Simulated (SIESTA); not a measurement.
## NbB2 under changes of volume

One of the cells (9.089 Å³/atom); the others are scaled copies at fixed shape and fractional positions:

```xyz
3
Lattice="3.0860 0.0000 0.0000 -1.5430 2.6726 0.0000 0.0000 0.0000 3.3060" Properties=species:S:1:pos:R:3 pbc="T T T"
Nb    0.0000    0.0000    0.0000
B     1.5430    0.8909    1.6530
B     0.0000    1.7817    1.6530
```

| Quantity | Value |
| --- | --- |
| Program | SIESTA 5.4.2 |
| Functional | PBEsol |
| Potentials or basis | PseudoDojo 0.4 standard (PBEsol files) |
| Basis | DZP (energy shift 0.003 Ry; two zetas on semicore shells) |
| Grid cutoff | 800 Ry |
| Energy shift | 0.003 Ry |
| k mesh | 10 × 10 × 8 |
| Occupations | fermi-dirac, width 0.05 eV |
| Spin | no spin polarisation |

```tsv
volume (Å³/atom)	energy over the lowest point (meV/atom)	pressure (GPa)
8.543	?	?
8.725	21.36	16.6
8.907	6.78	9.3
9.089	0.00	2.8
9.271	0.35	-3.3
9.452	7.24	-8.7
9.634	19.87	-13.4
```

**Question.** What does the run at 8.543 Å³/atom give?

**Answer.** Energy over the lowest point 44.69 meV/atom; pressure 24.8 GPa.

Worked out: A Birch-Murnaghan fit of order 3 (a polynomial in V^(-2/3)) to the other rows has its minimum at 9.17 Å³/atom with B0 = V·E''(V) = 303 GPa and B' = 3.9 at fixed shape and positions, which overstates the stiffness. It gives 44.67 meV/atom at 8.543 Å³/atom, against the run's 44.69, and -dE/dV = 24.6 GPa, against 24.8.

Energies are extrapolated to zero smearing.

Caveats: the basis of atomic orbitals isn't converged, which shifts pressures, moduli and gaps.

Time and hardware: 7 timed runs behind this (PBEsol single point; inputs of 3 atoms) needed 2 to 2.5 min of wall time each (median 2.2 min), on one thread of Intel Xeon 6975P-C (Granite Rapids). Launch command of the longest: `siesta < NbB2.fdf > NbB2.out 2>&1`. The hosts were shared with other jobs.
